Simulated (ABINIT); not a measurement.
Here is an ABINIT 10.8.3 (patched build) calculation.

run.abi

```
ndtset 2

pp_dirpath "./"
pseudos "Bi.GGA_PBE-JTH.xml, Te.GGA_PBE-JTH.xml, S.GGA_PBE-JTH.xml"

acell 3*1.0 Angstrom
rprim
     2.1627153757     1.2486443043    10.0235946449
    -2.1627153757     1.2486443043    10.0235946449
     0.0000000000    -2.4972886087    10.0235946449
ntypat 3
znucl 83 52 16
natom 5
typat 1 1 2 2 3
xred
     0.3920000000     0.3920000000     0.3920000000
     0.6080000000     0.6080000000     0.6080000000
     0.7880000000     0.7880000000     0.7880000000
     0.2120000000     0.2120000000     0.2120000000
     0.0000000000     0.0000000000     0.0000000000

ecut 22.0
pawecutdg 44.0
pawxcdev 0

ixc -116133

occopt 3
tsmear 0.05 eV

nstep 100

iomode 3
prtwf 0
prteig 0
prtebands 0
prtden1 1
prtvha1 1
prtvclmb1 1
prtpot1 1

kptopt1 1
ngkpt1 7 7 7
nshiftk1 1
shiftk1 0.0 0.0 0.0
nband1 29
tolvrs1 1.0e-9

iscf2 -2
getden2 1
nband2 35
nbdbuf2 4
tolwfr2 1.0e-11
kptopt2 -2
ndivsm2 5
prteig2 1
prtvol2 -3
kptbounds2
     0.0000000000     0.0000000000     0.0000000000
     0.5000000000     0.0000000000     0.0000000000
     0.5000000000     0.1770118748    -0.1770118748
```

Potentials or basis: JTH PAW PBE v2.0.

Launch:

```bash
$ abinit run.abi > log 2>&1
```

(1) Estimate the largest force.

(2) Estimate the band gap along the path.

(3) What does it give for the band gap on the k mesh?

(4) Estimate the pressure.

Results:

(1) 0.763 eV/Å.

(2) 0.17 eV, direct.

(3) 0.17 eV, direct.

(4) -4.0 GPa.

Caveat: the PAW data sets were made with another functional, which shifts forces and pressure a little; spin-orbit coupling is left out, which as a rule narrows the gap of such compounds by several tenths of an eV.

Time and hardware: the PBEsol band structure behind this (5 atoms in its input) took 36 min (wall time) on one thread of Arm Neoverse V1. The host was shared with other jobs, which can slow a run.
